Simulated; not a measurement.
# MgRh (P1): single point with B3LYP+D3(BJ)

Aim: the single point of MgRh with B3LYP+D3(BJ).

Program: an electronic-structure code. These are calculated values, not measurements. Logs are shortened: lines on timing, memory, paths and dates and some standing lists are left out, and cuts for length are marked.

### Step 1. The cell of the first run

The typed cell holds 2 atoms: a = 3.099 Å, b = 3.099 Å, c = 3.099 Å, α = 90.00°, β = 90.00°, γ = 90.00°.

### Step 2. Single point, B3LYP+D3(BJ) (atoms moved at random, drawn with an rms of 0.05 Å)

input.yaml

```yaml
crystal:
  lattice:
    - [3.0992, 0.0, 0.0]
    - [0.0, 3.0992, 0.0]
    - [0.0, 0.0, 3.0992]
  atoms:
    - { symbol: Rh, position: [0.514027, 0.496504, 0.511421] }
    - { symbol: Mg, position: [0.000839, 0.008356, 0.004498] }
hamiltonian:
  xc: b3lyp
  pseudopotentials: { kind: paw }
  dispersion: d3bj
kpoints:
  mp_grid: { grid: [5, 5, 5] }
scf:
  occupations: { method: fermi_dirac, width: 0.1 }
output:
  forces: true
  stress: true
  eigenvalues: true
  write_density: true
  write_potential: true
  elf: true
  volumetric_format: npy
```

Potentials or basis: built-in PAW.

The run is started by

```sh
$ dft run input.yaml --threads 2 --pin off --max-ram 5632MiB --backend cpu --events-out ev --progress --plain --runs-dir out
```

The log of the run:

```text
Warning: output.stress: scf.convergence.dr2_threshold = 1e-7 eV (the SCF's general default) is looser than the 2e-10 eV advised for a printed stress (1e-10 eV for each atom of the cell: 2). What an SCF threshold leaves in a stress goes as its square root, and in the free energy as the threshold itself, and one threshold admits the most on a small cell: of the crystals measured, under no hybrid functional and no lock of the moments, on runs that ended without the residual-converged pass, on stresses that held no estimate of that error, the worst erred by over 100 MPa in a component at 1e-7 eV an atom and by under 5 at 1e-10. Set scf.convergence.dr2_threshold to 2e-10 eV or tighter. The threshold is an SCF's pass mark: one that does not reach it within its budget of iterations ends unconverged, or closes short of it on a stop that the run arms, and scf.convergence.dr2_threshold's page says what that costs each kind of run
Warning: output.stress: scf.exx.energy_threshold = 1e-6 eV is looser than the 2e-8 eV advised for a stress under a hybrid functional (1e-8 eV for each atom of the cell: 2). Every SCF of the exchange loop can meet its threshold on dr2 while the loop round them stops early: no threshold on dr2 bounds what that leaves in the stress. Set scf.exx.energy_threshold to 2e-8 eV or tighter. The threshold is the loop's pass mark: a loop that does not reach it within its budget of cycles ends unconverged, and scf.exx.energy_threshold's page has the law
Warning: RAYON_NUM_THREADS=2 ignored (pool sized by the plan → 2); use --threads N
Engine: dft, x86_64-unknown-linux-gnu
Pseudopotentials: kind: paw
Pseudopotential: Rh, paw, valence charge 17, recommended cutoff 420 eV (normal), Rh.paw
Pseudopotential: Mg, paw, valence charge 10, recommended cutoff 420 eV (normal), Mg.paw
Functional definition: B3LYP
  parameter a0 = 0.2
  parameter ax = 0.72
  parameter ac = 0.81
  exchange = (1 - a0 - ax)*slater_x + ax*b88_x + a0*exact_x
  correlation = (1 - ac)*vwn_rpa_c + ac*lyp_c
Crystal: 2 atoms, lattice volume = 29.768 Å³
Basis set: ecut = 420 eV, 587 PW (Γ), exchange–correlation on 48×48×48 points (8 copies of the dense FFT grid, shifted against one another)
Bands: 18, of which v1, the nominal top of the filled ones, is band 14 counted from 1 (13 counted from 0)
Symmetry: 1 space group operations
Space group: P1 (ITA 1), of the structure as read, at distance tolerance 3.1e-5 Å
k-points: 63 of 125 (time reversal used)
Non-local potential: Rh, projectors of the file, l = 0: 3, l = 1: 2, l = 2: 2, l = 3: 1
Non-local potential: Mg, projectors of the file, l = 0: 3, l = 1: 2, l = 2: 1
PAW form: soft (Blöchl's): semilocal exchange-correlation on the pseudo side does not see the compensation charge
PAW frozen core: Rh, regenerated for the run's functional, and the local potential with it (the file was generated under x = pbe(κ = 0.804, μ = 0.2195149727645171), c = pbe(β = 0.06672455060314922))
PAW frozen core: Mg, regenerated for the run's functional, and the local potential with it (the file was generated under x = pbe(κ = 0.804, μ = 0.2195149727645171), c = pbe(β = 0.06672455060314922))
PAW one-centre angular grid: Rh, 590 points (default); XC on 64 Gauss nodes
PAW one-centre angular grid: Mg, 110 points (default); XC on 64 Gauss nodes
Initial density: superposition of atomic densities (neutral atoms: chi_scale 0, normalization atom), corrected by the library's trained network
Initial wavefunctions: pseudopotential atomic-orbital guess
Functional: x = 0.1 slater + 0.9 b88, c = 0.19 vwn_rpa + 0.81 lyp, warm-up for x = 0.08 slater + 0.72 b88 + 0.2 exact, c = 0.19 vwn_rpa + 0.81 lyp
SCF iter   1: F=—  HF=-8342.679523 eV  |F-HF|=—  |Δ(HF+E_count)|=         —  Δρ=1.26e-2  dr2=6.76e-2  ethr=1.77e-3  ⟨swp⟩=7.6  Hψ=4933  notcnv=0
preconditioner: auto → none  [metal: Δε(μ)=0.155 eV  Ē_g=9.202 eV  σ=0.100 eV  W_gap=0.37  n_scr=6 (ndim 8)  ℏωp=22.6 eV  f_vac=0.000  D(μ)=2.81/eV (n_scr^D=32)  sad-step TF]
SCF iter   2: F=—  HF=-8342.674905 eV  |F-HF|=—  |Δ(HF+E_count)|=   4.62e-3  Δρ=8.71e-3  dr2=3.55e-2  ethr=2.50e-4  ⟨swp⟩=2.4  Hψ=2105  notcnv=0  defer=8
iter 3 solved again at ethr=2.75e-6 eV; its pass at ethr=1.32e-4 eV (dr2=7.44e-4 eV) is discarded
SCF iter   3: F=—  HF=-8342.669463 eV  |F-HF|=—  |Δ(HF+E_count)|=   5.44e-3  Δρ=1.34e-3  dr2=7.34e-4  ethr=2.75e-6  ⟨swp⟩=3.0  Hψ=4414  notcnv=0  defer=3
SCF iter   4: F=—  HF=-8342.669345 eV  |F-HF|=—  |Δ(HF+E_count)|=   1.18e-4  Δρ=2.36e-4  dr2=8.60e-6  ethr=2.72e-6  ⟨swp⟩=3.0  Hψ=2197  notcnv=0  defer=1
SCF iter   5: F=—  HF=-8342.669346 eV  |F-HF|=—  |Δ(HF+E_count)|=   1.28e-6  Δρ=3.60e-5  dr2=2.54e-7  ethr=3.19e-8  ⟨swp⟩=3.2  Hψ=2618  notcnv=0
SCF iter   6: F=—  HF=-8342.669346 eV  |F-HF|=—  |Δ(HF+E_count)|=   4.97e-8  Δρ=1.02e-5  dr2=1.51e-8  ethr=9.40e-10  ⟨swp⟩=3.0  Hψ=2395  notcnv=0
SCF iter   7: F=—  HF=-8342.669346 eV  |F-HF|=—  |Δ(HF+E_count)|=   4.98e-9  Δρ=3.59e-6  dr2=2.27e-9  ethr=5.61e-11  ⟨swp⟩=3.2  Hψ=2579  notcnv=0
SCF iter   8: F=-8342.669346 eV  HF=-8342.669346 eV  |F-HF|=1.09e-11  |Δ(HF+E_count)|=  2.20e-10  Δρ=3.70e-7  dr2=2.76e-11  ethr=8.41e-12  ⟨swp⟩=3.0  Hψ=2264  notcnv=0
SCF 1 converged in 8 iterations: F = -8342.669346 eV  dr2 = 2.76e-11
Initial density: handed on by an earlier stage of this run
Initial wavefunctions: those handed on with the density
Functional: x = 0.08 slater + 0.72 b88 + 0.2 exact, c = 0.19 vwn_rpa + 0.81 lyp
Frozen-core exchange: fock
iter 1 solved again at ethr=5.36e-5 eV; its pass at ethr=1.00e-1 eV (dr2=1.45e-2 eV) is discarded
[... 33 lines left out ...]
SCF 3 stopped early in 21 iterations: F = -8344.901820 eV  dr2 = 8.14e-7
  Residual-converged pass: ⟨swp⟩=3.0  Hψ=2415  notcnv=0  max |occ|·‖R‖ = 6.2e-6 eV (tolerance 6.7e-6 eV)  dr2=8.14e-7  dr2_onsite=6.66e-8  max |Δocc| = 1.8e-11
hybrid outer 2: dexx = +1.190e-2 eV, tail = 1.24e-3 eV, Δε = 2.24e-1 eV (about 5.66e-2 eV left of the loop's levels), ΔF = 3.52e-3 eV/Å (tail 5.44e-3)
Frozen-core exchange: fock
SCF iter   1: F=—  HF=-8344.902029 eV  |F-HF|=—  |Δ(HF+E_count)|=         —  Δρ=1.24e-4  dr2=2.13e-6  ethr=2.25e-7  ⟨swp⟩=3.5  Hψ=2383  notcnv=0
preconditioner: auto → none  [insulator: Δε(μ)=0.352 eV  Ē_g=10.712 eV  σ=0.100 eV  W_gap=0.69  n_scr=6 (ndim 8)  ℏωp=22.6 eV  f_vac=0.000  D(μ)=0.72/eV (n_scr^D=6)]
SCF iter   2: F=—  HF=-8344.902032 eV  |F-HF|=—  |Δ(HF+E_count)|=   2.37e-6  Δρ=1.01e-4  dr2=1.13e-6  ethr=3.66e-9  ⟨swp⟩=3.1  Hψ=2378  notcnv=0
SCF iter   3: F=—  HF=-8344.902033 eV  |F-HF|=—  |Δ(HF+E_count)|=   1.20e-6  Δρ=5.42e-5  dr2=8.86e-7  ethr=2.47e-9  ⟨swp⟩=3.2  Hψ=2638  notcnv=0  defer=1
SCF iter   4: F=—  HF=-8344.902033 eV  |F-HF|=—  |Δ(HF+E_count)|=   6.13e-8  Δρ=2.90e-5  dr2=2.06e-7  ethr=2.47e-9  ⟨swp⟩=3.2  Hψ=2464  notcnv=0  defer=2
SCF iter   5: F=—  HF=-8344.902033 eV  |F-HF|=—  |Δ(HF+E_count)|=   1.20e-8  Δρ=1.65e-5  dr2=5.84e-8  ethr=6.04e-10  ⟨swp⟩=2.3  Hψ=2040  notcnv=0  defer=12
SCF iter   6: F=—  HF=-8344.902033 eV  |F-HF|=—  |Δ(HF+E_count)|=   8.01e-8  Δρ=7.59e-6  dr2=1.18e-8  ethr=1.25e-10  ⟨swp⟩=3.2  Hψ=2670  notcnv=0  defer=12
SCF iter   7: F=—  HF=-8344.902033 eV  |F-HF|=—  |Δ(HF+E_count)|=   2.88e-8  Δρ=2.08e-6  dr2=1.41e-9  ethr=2.04e-11  ⟨swp⟩=3.6  Hψ=2943  notcnv=0  defer=14
SCF iter   8: F=-8344.902033 eV  HF=-8344.902033 eV  |F-HF|=7.64e-11  |Δ(HF+E_count)|=  6.09e-10  Δρ=5.80e-7  dr2=1.19e-10  ethr=4.26e-12  ⟨swp⟩=3.2  Hψ=2600  notcnv=0  defer=14
SCF 4 converged in 8 iterations: F = -8344.902033 eV  dr2 = 1.19e-10
  Residual-converged pass: ⟨swp⟩=3.0  Hψ=2725  notcnv=0  max |occ|·‖R‖ = 2.4e-7 eV (tolerance 2.7e-7 eV)  dr2=1.21e-10  dr2_onsite=7.70e-12  max |Δocc| = 2.0e-13
hybrid outer 3: dexx = +1.218e-5 eV, tail = 8.49e-6 eV, Δε = 1.20e-2 eV (about 1.34e-3 eV left of the loop's levels), ΔF = 4.01e-4 eV/Å (tail 6.20e-4)
Frozen-core exchange: fock
SCF iter   1: F=—  HF=-8344.902033 eV  |F-HF|=—  |Δ(HF+E_count)|=         —  Δρ=1.85e-6  dr2=3.61e-10  ethr=7.24e-11  ⟨swp⟩=5.7  Hψ=2996  notcnv=0
preconditioner: auto → none  [insulator: Δε(μ)=0.364 eV  Ē_g=10.712 eV  σ=0.100 eV  W_gap=0.70  n_scr=6 (ndim 8)  ℏωp=22.6 eV  f_vac=0.000  D(μ)=0.70/eV (n_scr^D=6)]
SCF iter   2: F=-8344.902033 eV  HF=-8344.902033 eV  |F-HF|=8.73e-11  |Δ(HF+E_count)|=  1.87e-10  Δρ=1.30e-6  dr2=1.56e-10  ethr=1.12e-12  ⟨swp⟩=3.2  Hψ=2503  notcnv=0  defer=5
SCF 5 converged in 2 iterations: F = -8344.902033 eV  dr2 = 1.56e-10
  Residual-converged pass: ⟨swp⟩=3.0  Hψ=2370  notcnv=0  max |occ|·‖R‖ = 2.5e-7 eV (tolerance 2.7e-7 eV)  dr2=1.56e-10  dr2_onsite=1.60e-11  max |Δocc| = 1.5e-13
hybrid outer 4: dexx = +3.147e-10 eV, tail = 2.01e-9 eV, Δε = 5.78e-5 eV (about 1.87e-4 eV left of the loop's levels), ΔF = 1.08e-4 eV/Å (tail 6.43e-5)
at 12 of the mixer's solves, all of them in the SCFs whose states led to this one, it left a direction of its history that read negative out of its fit and stepped the other way along it
hybrid SCF converged: 4 outer / 37 inner (+8 warm-up), last move |dexx| = 3.15e-10 eV, tail = 2.01e-9 eV
Stability not checked: this state was not tested for a lower state beside it, because the functional holds exact exchange (a hybrid, or Hartree-Fock), whose exchange loop this test does not read (fock_operator; see scf.lower_state_search)
Free energy (F): -8344.902033 eV
Frozen-core exchange: fock
Harris-Foulkes:  -8344.902033 eV  (|F-HF|=8.73e-11)
Internal energy: -8344.876431 eV  (E = F + TS)
E sigma→0 (E₀):  -8344.889232 eV
Entropy (-TS):   -0.025602 eV (-12.801 meV/atom)
Fermi energy:    13.844535 eV
--- Per-component energies (eV) ---
  E_band       = -528.674957
  E_kinetic    = 655.421080
  E_local      = -3257.774006  (includes V_loc(G=0)·N_el)
  E_nonlocal   = 449.464202
  E_hartree    = 1155.088211
  E_xc         = -205.267341
  E_vxc        = -257.134290  (∫ρ·V_xc dr)
  E_exx        = -100.219737  (= α·E_x^exact, valence–valence)
  E_paw        = -3842.411305  (= ΣΔE_a)
  E_vpaw       = -228.390117  (= ΣTr[D̂ρ^β])
  E_aug_tail   = 0.000819  (compensation charges beyond the density's cutoff)
  E_ewald      = -3196.869982
  E_disp       = -1.995658  (pairwise vdW)
  E_core_change = -0.312713  (= ΣΔE_core)
  E_smearing   = -0.025602  (= −TS)
  E_closure    = -0.000000  (closes the sum)
  Σ components = -8344.902033   (vs F -8344.902033, Δ=0.00e0)
--- Forces (eV/Å), atoms counted from 1 ---
  atom   1  Rh    -0.21747304     0.19698037    -0.11536746
  atom   2  Mg     0.21745858    -0.19698047     0.11537068
  max |Σ_I F_I| component: 1.45e-5 eV/Å
--- Stress (GPa, compression-positive) ---
       -8.601607      -0.134942       0.079037
       -0.134942      -7.106151      -0.071380
        0.079037      -0.071380      -7.061614
  P = ⅓ Tr σ = -7.5898 GPa (-75.898 kbar)
--- Band table (eV; the first three rows and the last of 63) ---
  k-point 0: bands = ["-67.2390", "-64.9720", "-34.0676", "-34.0045", "-34.0039", "-30.4404", "-30.4401", "-30.4394", "6.0432", "10.2160", "10.2169", "12.7293", "12.7320", "12.7806", "23.3518", "23.3571", "23.3692", "26.8468"]
  k-point 1: bands = ["-67.2362", "-64.9718", "-34.0637", "-34.0430", "-34.0005", "-30.4505", "-30.4412", "-30.4403", "6.8045", "10.3921", "10.5747", "12.3164", "12.3649", "12.7811", "20.1605", "24.3462", "24.3644", "25.9325"]
  k-point 2: bands = ["-67.2318", "-64.9714", "-34.1053", "-34.0575", "-33.9948", "-30.4672", "-30.4425", "-30.4416", "8.5906", "10.6984", "11.0123", "11.7392", "11.7857", "12.8634", "16.8463", "24.6019", "26.3755", "26.3821"]
  k-point 62: bands = ["-67.2267", "-64.9703", "-34.1673", "-34.0329", "-34.0301", "-30.4613", "-30.4501", "-30.4469", "9.4865", "10.7718", "10.9505", "11.6204", "12.2017", "13.4716", "17.6021", "23.3089", "24.2059", "25.8269"]
```

Wall time 2.6 min (2 threads of AMD EPYC (Zen 3), shared host); peak memory 1 GiB.

Results:

* Free energy: -8344.9020 eV
* Pressure: -7.6 GPa
* Largest force: 0.315 eV/Å
* Band gap on the k mesh: none (metal or under the smearing width)

Forces on the atoms (eV/Å):
```
Rh  -0.217  0.197 -0.115
Mg   0.217 -0.197  0.115
```

Stress tensor (GPa, compression positive):
```
-8.60 -0.13  0.08
-0.13 -7.11 -0.07
 0.08 -0.07 -7.06
```

Levels at points of the mesh, in eV from the Fermi level:
| k point | band 10 | band 11 | band 12 | band 13 | band 14 | band 15 | band 16 | band 17 | band 18 |
| --- | --- | --- | --- | --- | --- | --- | --- | --- | --- |
| (0.00, 0.00, 0.00) | -3.63 | -3.63 | -1.12 | -1.11 | -1.06 | 9.51 | 9.51 | 9.52 | 13.00 |

Caveat: the k mesh is coarse (spacing up to 0.41 Å⁻¹), so the values aren't converged, least of all with exact exchange; pairwise dispersion overbinds metals, which lowers pressure and volume; the PAW data sets come from PBE, with cores solved anew for the run's functional, which leaves a small shift of forces and pressure; the thresholds are loose for stress.
